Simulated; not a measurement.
## Ti3O5: do the settings matter for the field gradients?

This input was run with an electronic-structure code:

```yaml
crystal:
  lattice:
    - [4.8631226661, -1.91847753, 0.0]
    - [4.8631226661, 1.91847753, 0.0]
    - [-0.1877747363, 0.0, 9.3123539453]
  atoms:
    - { symbol: Ti, position: [0.94369757, 0.94369757, 0.63912018] }
    - { symbol: Ti, position: [0.05630243, 0.05630243, 0.36087982] }
    - { symbol: Ti, position: [0.8693972, 0.8693972, 0.95546325] }
    - { symbol: Ti, position: [0.1306028, 0.1306028, 0.04453675] }
    - { symbol: Ti, position: [0.22079518, 0.22079518, 0.73684066] }
    - { symbol: Ti, position: [0.77920482, 0.77920482, 0.26315934] }
    - { symbol: O, position: [0.587387, 0.587387, 0.3404664] }
    - { symbol: O, position: [0.412613, 0.412613, 0.6595336] }
    - { symbol: O, position: [0.67356957, 0.67356957, 0.05514258] }
    - { symbol: O, position: [0.32643043, 0.32643043, 0.94485742] }
    - { symbol: O, position: [0.87066091, 0.87066091, 0.44262717] }
    - { symbol: O, position: [0.12933909, 0.12933909, 0.55737283] }
    - { symbol: O, position: [0.24182545, 0.24182545, 0.24359318] }
    - { symbol: O, position: [0.75817455, 0.75817455, 0.75640682] }
    - { symbol: O, position: [0.0429801, 0.0429801, 0.84647415] }
    - { symbol: O, position: [0.9570199, 0.9570199, 0.15352585] }
kpoints:
  mp_grid: { grid: [9, 9, 4] }
scf:
  occupations: { method: fermi_dirac, width: 0.05 }
hamiltonian:
  xc: pbe
  pseudopotentials: { kind: paw, frozen_core: stored }
output:
  forces: true
  stress: true
  populations: true
  efg: { quadrupole_moments_barn: { Ti: 0.247, O: -0.02558 } }
basis:
  ecutrho_ratio: 9
```

```sh
dft run input.yaml --threads 1 --pin off --max-ram 3072MiB --backend cpu --events-out ev --progress --plain --runs-dir out
```

It converged. Of its output the block on the nuclei alone is shown, without the SCF iterations, energies, forces and stress (one atom of each set):

```
--- PAW observables at the nuclei: V_zz in 10²¹ V/m², potentials from the cell's mean, atoms counted from 1 ---
  atom   1  Ti V_zz =    -2.221704   η = 0.2029   by run symmetry: allowed   C_q = -13.2690 MHz
            electrostatic potential = -2528.157374 V   contact ρ = none
  atom   3  Ti V_zz =    +0.685916   η = 0.6294   by run symmetry: allowed   C_q = +4.0966 MHz
            electrostatic potential = -2528.197921 V   contact ρ = none
  atom   5  Ti V_zz =    +0.296071   η = 0.7970   by run symmetry: allowed   C_q = +1.7683 MHz
            electrostatic potential = -2528.026910 V   contact ρ = none
  atom   7  O  V_zz =    -2.709741   η = 0.4363   by run symmetry: allowed   C_q = +1.6760 MHz
            electrostatic potential = -625.271340 V   contact ρ = none
  atom   9  O  V_zz =    +0.538675   η = 0.4019   by run symmetry: allowed   C_q = -0.3332 MHz
            electrostatic potential = -624.674959 V   contact ρ = none
  atom  11  O  V_zz =    -1.407761   η = 0.1999   by run symmetry: allowed   C_q = +0.8707 MHz
            electrostatic potential = -624.748811 V   contact ρ = none
  atom  13  O  V_zz =    -0.921226   η = 0.7175   by run symmetry: allowed   C_q = +0.5698 MHz
            electrostatic potential = -624.597658 V   contact ρ = none
  atom  15  O  V_zz =    -3.208079   η = 0.2986   by run symmetry: allowed   C_q = +1.9843 MHz
            electrostatic potential = -624.191688 V   contact ρ = none
```

Problem. Can these gradients be trusted, and how do they compare with a run on standard settings?

Solution. They agree with the standard run. Against the standard input the change is `basis.ecutrho_ratio`: not typed → 9. A site carries the number of its first atom; V_zz in 10²¹ V/m².

```tsv
site	atom	V_zz standard	η standard	V_zz here	η here
Ti1	1	-2.23	0.20	-2.22	0.20
Ti3	3	0.69	0.65	0.69	0.63
Ti5	5	0.30	0.81	0.30	0.80
O7	7	-2.71	0.44	-2.71	0.44
O9	9	0.54	0.40	0.54	0.40
O11	11	-1.41	0.20	-1.41	0.20
O13	13	-0.92	0.73	-0.92	0.72
O15	15	-3.20	0.30	-3.21	0.30
```

No V_zz moves by more than 0.01. SCF iterations: 8 and 8.

On the reference run: The run finds no gap above 0.1 eV (a metal, or nearly one), so the gradients can move by 10 % or more with the k-mesh. Semilocal functionals can leave a metal where correlation in the d or f shell opens a gap in the real compound, and that would change the values at and beside Ti.

Two timed runs behind this (inputs of 16 atoms) took 30 s of wall time each, on one thread of AMD EPYC 9R45 (Zen 5). The hosts were shared, so the times are rough. The program was a development build.
